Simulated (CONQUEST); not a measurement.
An input for CONQUEST 1.3 (ZrGeS):

Contents of Conquest_input:

```
IO.Title ZrGeS
IO.Coordinates coords.dat
IO.FractionalAtomicCoords F
IO.Iprint 2
IO.Iprint_init 1
General.NumberOfSpecies 3
General.PseudopotentialType hamann
General.DistanceUnits A
General.FunctionalType 103
General.DifferentFunctional T
General.DFT_D2 T
AtomMove.TypeOfRun static
AtomMove.FullStress T
Grid.GridCutoff 80
DM.SolutionMethod diagon
Diag.MPMesh T
Diag.GammaCentred T
Diag.MPMeshX 6
Diag.MPMeshY 6
Diag.MPMeshZ 3
Diag.kT 0.00183747
minE.SCTolerance 1e-6
Diag.SmearingType 1
Diag.MPOrder 1
SC.MaxIters 100
IO.AtomChargeOutput T
IO.DumpChargeDensity T
%block ChemicalSpeciesLabel
1 91.220 Zr
2 72.610 Ge
3 32.070 S
%endblock
```

File coords.dat:

```
    3.5769939930     0.0000000000     0.0000000000
    0.0000000000     3.5769939930     0.0000000000
    0.0000000000     0.0000000000     7.9106218500
6
  0.0000000000   1.7884969965   2.1833316306 1 T T T
  1.7884969965   0.0000000000   5.7272902194 1 T T T
  1.7884969965   1.7884969965   0.0000000000 2 T T T
  0.0000000000   0.0000000000   0.0000000000 2 T T T
  0.0000000000   1.7884969965   4.9204067907 3 T T T
  1.7884969965   0.0000000000   2.9902150593 3 T T T
```

Potentials or basis: PseudoDojo NC PBE, SZP, grid cutoff 80 Ha.

Launch:

```sh
$ Conquest
```

Task: What does the program do with it?

Result: The run stopped without a result. It printed:

Output:

```text
Simulation cell dimensions:     3.5770 A  x     3.5770 A  x     7.9106 A

      Atomic coordinates (A )
         Atom         X         Y         Z  Species
            1    0.0000    3.3798    4.1259        1
            2    3.3798    0.0000   10.8230        1
            3    3.3798    3.3798    0.0000        2
            4    0.0000    0.0000    0.0000        2
            5    0.0000    3.3798    9.2982        3
            6    3.3798    0.0000    5.6507        3
[... 21 lines left out ...]
    |   #  mass (au)  Charge (e)  SF Rad (A )  NSF  Label  |
    --------------------------------------------------------
    |   1     91.220      12.000        4.573   13  Zr     |
    |   2     72.610      14.000        3.955   14  Ge     |
    |   3     32.070       6.000        3.461    9  S      |
    --------------------------------------------------------
          SCF tolerance:                 0.00000100
          SCF iterations:               100

  Error in process    1
  DFT-D2 only compatible with PBE and rPBE

MPI_ABORT
```

Timing: the RPBE+D2 single point behind this lasted 0.47 s of wall time on one thread of AMD EPYC 9R45 (Zen 5). The host was shared with other jobs, which can slow a run.
